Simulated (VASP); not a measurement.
Cu3N in VASP 6.6.1, single-point calculation

INCAR

```
NBANDS = 27
NELM = 94
EDIFF = 1E-7
ENCUT = 600
SIGMA = 0.02
IBRION = -1
NSW = 0
LREAL = .FALSE.
LWAVE = .FALSE.
METAGGA = TPSS
LASPH = .TRUE.
PREC = Accurate
ISMEAR = -1
LCHARG = .FALSE.
ISIF = 2
```

KPOINTS

```
KPOINTS created by Atomic Simulation Environment
0
Gamma
6 6 6
0 0 0
```

POSCAR

```
Cu N
 1.0000000000000000
     3.5680708689000000    0.0000000000000000    0.0000000000000000
     0.0000000000000000    3.5680708689000000    0.0000000000000000
     0.0000000000000000    0.0000000000000000    3.5680708689000000
 Cu  N
   3   1
Cartesian
  1.7840354344500000  0.0000000000000000  0.0000000000000000
  0.0000000000000000  1.7840354344500000  0.0000000000000000
  0.0000000000000000  0.0000000000000000  1.7840354344500000
  0.0000000000000000  0.0000000000000000  0.0000000000000000
```

The recommended PBE PAW datasets give the neutral cell 38 valence electrons.

Command

```
mpirun -np 1 vasp_std
```

Problem. How does this run end, and what does it give?

Solution. It converged. Results: gap between bands v and c on the k mesh -0.51 eV (bands overlap: a metal); least direct gap on the k mesh 0.07 eV; pressure 39.5 GPa. Band v is the last that the valence electrons fill when counted band by band, and c is the next.

OSZICAR

```
N       E                     dE             d eps       ncg     rms          rms(c)
DAV:   1     0.294054165268E+03    0.29405E+03   -0.19854E+04  1152   0.274E+03
DAV:   2    -0.460684313989E+00   -0.29451E+03   -0.27903E+03  1089   0.416E+02
DAV:   3    -0.372925560643E+02   -0.36832E+02   -0.35417E+02  1261   0.180E+02
DAV:   4    -0.386889163674E+02   -0.13964E+01   -0.13862E+01  1430   0.396E+01
DAV:   5    -0.387026776900E+02   -0.13761E-01   -0.13758E-01  1353   0.389E+00    0.164E+01
DAV:   6    -0.444855212149E+02   -0.57828E+01   -0.36899E+01  1384   0.136E+02    0.892E+00
DAV:   7    -0.424040357376E+02    0.20815E+01   -0.92854E+00  1315   0.607E+01    0.199E+00
DAV:   8    -0.424050029158E+02   -0.96718E-03   -0.65322E-01  1517   0.940E+00    0.163E+00
DAV:   9    -0.423668141295E+02    0.38189E-01   -0.10049E-01  1462   0.404E+00    0.903E-01
DAV:  10    -0.423685758588E+02   -0.17617E-02   -0.10828E-02  1269   0.106E+00    0.323E-01
DAV:  11    -0.423673394500E+02    0.12364E-02   -0.65999E-03  1459   0.122E+00    0.894E-02
DAV:  12    -0.423673899342E+02   -0.50484E-04   -0.32202E-04  1228   0.193E-01    0.583E-02
DAV:  13    -0.423673219401E+02    0.67994E-04   -0.18987E-04  1477   0.163E-01    0.117E-02
DAV:  14    -0.423673231560E+02   -0.12159E-05   -0.20187E-05  1496   0.511E-02    0.653E-03
DAV:  15    -0.423673230328E+02    0.12326E-06   -0.67339E-07  1305   0.954E-03    0.244E-03
DAV:  16    -0.423673230518E+02   -0.19012E-07   -0.10041E-07   675   0.851E-03
   1 F= -.42367323E+02 E0= -.42366385E+02  d E =-.187647E-02
```

Standard output (part)

```
POSCAR found type information on POSCAR CuN
 POSCAR found :  2 types and       4 ions
 LDA part: xc-table for (None), standard interpolation
 POSCAR, INCAR and KPOINTS ok, starting setup
 WAVECAR not read
 entering main loop
```

On sound settings PBE gives a gap of -0.48 eV on its mesh and a pressure of 40.4 GPa for the intended cell.

The VASP run behind this (4 atoms in its input) needed 2 min of wall time on one MPI rank of Intel Xeon Platinum 8488C. The host was shared, so the time is rough.
